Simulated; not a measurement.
**BaZn2P2: the cell at several levels of theory**

The task here is to estimate one member of a computed series from the others.

Program: an electronic-structure code. PAW datasets, plane waves, zero pressure. Computed at 0 K without zero-point motion; spin polarisation is off.

**The system as given**

The symmetry is I4/mmm (No. 139, tetragonal); a = 4.019 Å, c = 13.228 Å in the conventional setting, 21.37 Å³ an atom. Ba has 8 P at 3.39 Å and 8 Zn at 3.87 Å; Zn has 4 P at 2.49 Å and 4 Zn at 2.84 Å; P has 4 Zn at 2.49 Å and 4 Ba at 3.39 Å.

The structure in full:

```cif
data_structure
_symmetry_space_group_name_H-M 'I4/mmm'
_symmetry_Int_Tables_number 139
_cell_length_a 4.0190
_cell_length_b 4.0190
_cell_length_c 13.2280
_cell_angle_alpha 90.000
_cell_angle_beta 90.000
_cell_angle_gamma 90.000
_cell_volume 213.66
loop_
_atom_site_label
_atom_site_type_symbol
_atom_site_symmetry_multiplicity
_atom_site_Wyckoff_symbol
_atom_site_fract_x
_atom_site_fract_y
_atom_site_fract_z
_atom_site_occupancy
Ba1 Ba 2 a 0.00000 0.00000 0.00000 1
Zn1 Zn 4 d 0.00000 0.50000 0.25000 1
P1 P 4 e 0.00000 0.00000 0.36070 1
```

The first run:

input.yaml reads:

```yaml
crystal:
  lattice:
    - [-2.0095, 2.0095, 6.614]
    - [2.0095, -2.0095, 6.614]
    - [2.0095, 2.0095, -6.614]
  atoms:
    - { symbol: Ba, position: [0.0, 0.0, 0.0] }
    - { symbol: Zn, position: [0.75, 0.25, 0.5] }
    - { symbol: Zn, position: [0.25, 0.75, 0.5] }
    - { symbol: P, position: [0.3607, 0.3607, 0.0] }
    - { symbol: P, position: [0.6393, 0.6393, 0.0] }
kpoints:
  mp_grid: { grid: [8, 8, 8] }
hamiltonian:
  xc: pbe
scf:
  occupations: { method: fermi_dirac, width: 0.02 }
relax:
  f_tol: 0.005
  cell: {}
output:
  write_density: true
  write_potential: true
  elf: true
  volumetric_format: npy
```

On the command line:

```console
dft run input.yaml --threads 2 --pin off --max-ram 18432MiB --backend cpu --events-out ev --progress --plain --runs-dir out
```

Steps of the session up to this table: Relaxing with PBE; Relaxing with r2SCAN; Relaxing with PBEsol; Relaxation with LDA.

One table of the session follows, with a row left open; its other results are not shown here.

It belongs to the step «The cells side by side». 

| level | a (Å) | c (Å) | volume (Å³/atom) |
| --- | --- | --- | --- |
| PBE | 4.029 | 13.256 | 21.522 |
| r2SCAN | 4.001 | 13.286 | 21.270 |
| PBEsol | ? | ? | ? |
| LDA | 3.921 | 12.844 | 19.752 |

**Question.** Estimate the row for PBEsol.

The run gave: a (Å): 3.963; c (Å): 12.984; volume (Å³/atom): 20.396. In the column «a (Å)» it lies between LDA (3.921) and r2SCAN (4.001).

What this shows: The first relaxation changed the volume by +0.7 % from the start. LDA gives the smallest cell and PBE the largest; they differ by 9.0 % in volume, a mean of 2.9 % in length.

Wall-clock times with 5 atoms in the input: PBE relaxation, 16 s; PBEsol relaxation, 17 s; LDA relaxation, 20 s; r2SCAN relaxation, 28 s. They ran on 2 threads (processor not recorded). The times give a sense of scale, and aren't a controlled comparison. The program was a development build.
